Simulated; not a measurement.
# HgS under changes of volume

One of the cells (21.736 Å³/atom); the others are scaled copies at fixed shape and fractional positions:

```
Hg S
1.0
     0.00000    2.79076    2.79076
     2.79076    0.00000    2.79076
     2.79076    2.79076    0.00000
Hg S
1 1
Direct
  0.00000 0.00000 0.00000
  0.50000 0.50000 0.50000
```

Measurements of this composition are mostly on another form, of space group No. 152.

| Property | Result |
| --- | --- |
| Program | unnamed code |
| Functional | HSE06 |
| Potentials or basis | built-in PAW |
| Cutoff | 420 eV (not typed: the program's choice for these potentials) |
| k mesh | 6 × 6 × 6 |
| Occupations | fermi-dirac, width 0.05 eV |
| Spin | no spin polarisation |

| volume (Å³/atom) | energy over the lowest point (meV/atom) | pressure (GPa) |
| --- | --- | --- |
| 20.431 | 3.41 | 2.2 |
| 20.866 | 0.00 | 0.4 |
| 21.301 | 1.14 | -1.2 |
| 21.736 | 6.27 | -2.6 |
| 22.170 | ? | ? |
| 22.605 | 26.91 | -4.9 |
| 23.040 | 41.55 | -5.9 |

Task: What does the run at 22.170 Å³/atom give?

Result: Energy over the lowest point 15.04 meV/atom; pressure -3.8 GPa.

Worked out: A Birch-Murnaghan fit of order 3 (a polynomial in V^(-2/3)) to the other rows has its minimum at 20.97 Å³/atom with B0 = V·E''(V) = 79 GPa and B' = 4.9. It gives 15.01 meV/atom at 22.170 Å³/atom, against the run's 15.04, and -dE/dV = -3.8 GPa, against -3.8.

Energies are extrapolated to zero smearing.

Caveats: the PAW data sets come from PBE, with cores solved anew for the run's functional, which leaves a small shift of forces and pressure; the thresholds are loose for stress.

Run times: 7 timed runs behind this (HSE06 single point; inputs of 2 atoms) took 14 to 17 s of wall time each (median 16 s), on one NVIDIA H100 GPU, with 2 threads of AMD EPYC 7R13 (Zen 3). The hosts were shared with other jobs. The program was a development build.
